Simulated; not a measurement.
# Trial inputs on Hg

All trials start from this input:

```yaml
crystal:
  lattice:
    - [3.3834873764, 0.0, 0.0]
    - [1.6901280766, 2.9436480188, 0.0]
    - [0.0087720579, 1.878230948, 8.6180220157]
  atoms:
    - { symbol: Hg, position: [0.5, 0.0, 0.0] }
basis:
  ecutwfc: 420
kpoints:
  mp_grid: { grid: [6, 6, 2] }
hamiltonian:
  xc: pbe
scf:
  occupations: { method: gaussian, width: 0.1 }
output:
  forces: true
  stress: true
  eigenvalues: true
```

Command:

```bash
dft run input.yaml --threads 1 --pin off --max-ram 1331MiB --backend cpu --events-out ev --progress --plain --runs-dir out
```

The run converges in 6 SCF iterations on 40 irreducible k-points: pressure 0.29 GPa, gap on the sampled k-points 1.24 eV.

These settings were drawn at random to show what each does; none of the numbers is a converged property of the crystal. Each trial's input is given as a difference from the reference's; energies are extrapolated to zero smearing where there is one, and pressure is positive in compression. Charged cells sit in a uniform background, and their pressures hang on that convention.

Trial 1:

```diff
 hamiltonian:
+  hubbard: { sites: [{ species: Hg, l: d, u_eff: 0.77 }], projectors: atomic }
```

How does this run end?

The run converges in 6 SCF iterations on 40 irreducible k-points: pressure 0.30 GPa, gap on the sampled k-points 1.24 eV. Under a U the state reached may not be the lowest.

Trial 2:

```diff
-basis:
-  ecutwfc: 420
+basis: {}
 hamiltonian:
+  pseudopotentials: { kind: nc }
 output:
+  dos: { projected: true }
```

How does this run end?

The run converges in 6 SCF iterations on 40 irreducible k-points: at 898 eV, the cutoff that these potentials take when none is typed, pressure 0.29 GPa, gap on the sampled k-points 1.25 eV.

Trial 3:

```diff
 kpoints:
-  mp_grid: { grid: [6, 6, 2] }
+  mp_grid: { grid: [2, 2, 1] }
 scf:
-  occupations: { method: gaussian, width: 0.1 }
+  occupations: { method: fixed }
+  mixing: { algorithm: msr1, beta: 0.59 }
+  initial_density: { chi_scale: 0, normalization: atom }
+  max_iter: 87
 output:
+  dos: { method: smearing }
```

What does the program give?

The run converges in 7 SCF iterations on 4 irreducible k-points: energy 1.46 eV per atom above the reference, pressure 7.15 GPa, gap on the sampled k-points 1.69 eV.

Trial 4:

```diff
 kpoints:
-  mp_grid: { grid: [6, 6, 2] }
+  mp_grid: { kspacing: 0.32 }
 scf:
-  occupations: { method: gaussian, width: 0.1 }
+  occupations: { method: fermi_dirac, width: "600 K" }
+  max_iter: 300
```

What does the program give?

The run converges in 6 SCF iterations on 74 irreducible k-points: energy 2.15 meV per atom above the reference, pressure 0.29 GPa, gap on the sampled k-points 1.78 eV.

Trial 5:

```diff
 basis:
-  ecutwfc: 420
+  ecutwfc: high
+  ecutrho_ratio: 5
 hamiltonian:
-  xc: pbe
+  xc: revpbe
+  hubbard: { sites: [{ species: Hg, l: d, u_eff: 2.0 }] }
 scf:
+  max_iter: 100
```

What does the program give?

The program refuses the input:

```text
Error: YAML parse error: error: line 9 column 12: expected `<number> [<unit>]`, got `high`
```

Next try, with these keys changed back:

```diff
 basis:
-  ecutwfc: high
+  ecutwfc: 420
```

The run converges in 6 SCF iterations on 40 irreducible k-points: pressure 0.74 GPa, gap on the sampled k-points 1.29 eV.

Trial 6:

```diff
+total_charge: 0.25
```

What does the program give?

The run converges in 7 SCF iterations on 40 irreducible k-points: pressure -1.26 GPa (with the neutralising background of the charged cell), no gap.

Trial 7:

```diff
 basis:
+  ecutrho_ratio: 6
+  precision: f64
 kpoints:
-  mp_grid: { grid: [6, 6, 2] }
+  mp_grid: { grid: [2, 5, 2] }
```

What happens?

The run converges in 6 SCF iterations on 12 irreducible k-points: energy 338 meV per atom above the reference, pressure 1.39 GPa, gap on the sampled k-points 1.76 eV.

Wall times, where recorded: PBE single point (6 runs), 1.9 to 18 s each; PBE+U single point, 5.3 s; revPBE+U single point, 7.2 s. They ran on one thread (processor not recorded). Each time covers all that its run computed. The program was a development build.
